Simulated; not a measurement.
Write the native input for the program that does the following.

- Task: single point
- Functional: PBE
- Potentials or basis: all-electron LAPW, scalar-relativistic
- Cutoff: 135 eV (chosen from the basis error)
- Basis error allowed: 0.001 eV/atom
- k mesh: 9 × 9 × 9
- Occupations: fermi-dirac, width 0.05 eV
- Spin: no spin polarisation

Crystal: Th.

```
Th
1.0
    -2.12731    1.99223    2.09687
     2.06581   -1.98663    2.02975
     2.14493    2.00424   -2.09126
Th
1
Direct
  0.00866 0.00143 0.01194
```

The cell isn't the ideal one: cell strained at random at fixed volume.

The input as run:

input.yaml

```yaml
crystal:
  lattice:
    - [-2.127315, 1.992235, 2.096868]
    - [2.065808, -1.986625, 2.02975]
    - [2.144927, 2.004237, -2.091257]
  atoms:
    - { symbol: Th, position: [0.00866, 0.001434, 0.011944] }
kpoints:
  mp_grid: { grid: [9, 9, 9] }
scf:
  occupations: { method: fermi_dirac, width: 0.05 }
hamiltonian:
  xc: pbe
  pseudopotentials: { kind: all_electron, lapw: { basis_error: 0.001 } }
output:
  forces: true
  stress: true
  eigenvalues: true
  populations: true
```

Potentials or basis: all-electron LAPW, scalar-relativistic.

The run is started by

```console
$ dft run input.yaml --threads 2 --pin off --max-ram 6144MiB --backend cpu --events-out ev --progress --plain --runs-dir out
```

Results of the run:

```json
{
 "Pressure": "-3.4 GPa",
 "Band gap on the k mesh": "none (metal or under the smearing width)"
}
```

Caveat: spin-orbit coupling is left out, which moves the levels of the heavy elements.

Wall time 14 s on 2 threads of Arm Neoverse V1 (shared host), peak memory 0.43 GiB.
